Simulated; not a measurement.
A run of the program:

Contents of input.yaml:

```yaml
crystal:
  lattice:
    - [2.0327141219, 1.1735880455, 3.7165943]
    - [-2.0327141219, 1.1735880455, 3.7165943]
    - [0.0, -2.3471760909, 3.7165943]
  atoms:
    - { symbol: Sb, position: [0.77090159, 0.77090159, 0.77090159] }
    - { symbol: As, position: [0.22910041, 0.22910041, 0.22910041] }
hamiltonian:
  xc: pbesol
  pseudopotentials: { kind: paw }
kpoints:
  mp_grid: { grid: [8, 8, 8] }
scf:
  occupations: { method: fermi_dirac, width: 0.05 }
  n_extra_bands: 6
output:
  forces: true
  stress: true
  eigenvalues: true
  dos: { projected: false, de: 0.05, nscf_kmesh: { grid: [12, 12, 12] } }
```

Potentials or basis: built-in PAW.

Launch:

```bash
$ dft run input.yaml --threads 2 --pin off --max-ram 5632MiB --backend cpu --events-out ev --progress --plain --runs-dir out
```

Hardware: 2 threads of Intel(R) Xeon(R) Processor @ 2.50GHz (Skylake/Cascade Lake) (shared host).

Question: Estimate the wall time of this run.

Answer: It took 16 s on 2 threads of Intel(R) Xeon(R) Processor @ 2.50GHz (Skylake/Cascade Lake) (shared host), peak memory 0.43 GiB. Counts: scf iterations 7, plane waves 1027, k points 65, bands 21.
